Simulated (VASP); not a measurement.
Runs of VASP 6.6.1 on CsGeBr3. The structure is cubic, space group Pm-3m (No. 221). Conventional cell: a = 5.378 Å, b = 5.378 Å, c = 5.378 Å, α = 90.00°, β = 90.00°, γ = 90.00°. Cs (site symmetry m-3m) has 12 Br at 3.80 to 3.81 Å as nearest neighbours. Ge (site symmetry m-3m) has 6 Br at 2.69 Å as nearest neighbours. Br (site symmetry 4/mmm) is surrounded by 2 Ge at 2.69 Å. The cell comes from a database or a generator and needn't be the stable form of this composition.

| task | level | potentials or basis | cell | k mesh | monkhorst-Pack mesh | by perturbation theory | gap on the mesh (eV) | pressure (GPa) | relaxed volume (Å³/atom) |
| --- | --- | --- | --- | --- | --- | --- | --- | --- | --- |
| dielectric tensor | LDA | VASP PAW LDA potentials, release 64 (Cs_sv, Ge_d, Br) | R3m, 31.11 Å³/atom | 6 × 6 × 6 | no | - | 0.08 | - | - |
| dielectric tensor | PBEsol | VASP PAW PBE potentials, release 64 (Cs_sv, Ge_d, Br) | R3m, 33.04 Å³/atom | 6 × 6 × 6 | no | - | (b) | - | - |
| relaxation of cell and atoms | LDA | VASP PAW LDA potentials, release 64 (Cs_sv, Ge_d, Br) | relaxed | 5 × 5 × 5 | - | - | 1.96 | 0.0 | 31.09 |
| relaxation of cell and atoms | PBEsol | VASP PAW PBE potentials, release 64 (Cs_sv, Ge_d, Br) | relaxed | 5 × 5 × 5 | - | - | (a) | 0.0 | 33.03 |

Alike in all rows: no spin polarisation; cutoff (eV) 600; smearing gaussian 0.03 eV.

Task: Estimate the missing entries.

Result: (a) 2.01; (b) 0.44.

Caveats: spin-orbit coupling is left out, which moves the levels of the heavy elements; the gap is small at this level, which inflates the dielectric constant (some runs); the PAW data sets were made with another functional, which shifts forces and pressure a little (some runs); an odd mesh through Γ misses points on the zone boundary, where band edges often lie (some runs).

A k mesh can miss the band edges, and the runs leave out spin-orbit coupling on Br, Cs, Ge.

Run times: 4 timed runs behind this (inputs of 5 atoms) needed 2.3 to 33 min of wall time each, on 2 MPI ranks of Intel Xeon Platinum 8488C (Sapphire Rapids). For example: LDA cell relaxation, 2.3 min; PBEsol cell relaxation, 5.6 min. Launch command: `mpirun -np 2 vasp_std > vasp.out`. This isn't a like-for-like benchmark. The hosts were shared with other jobs.
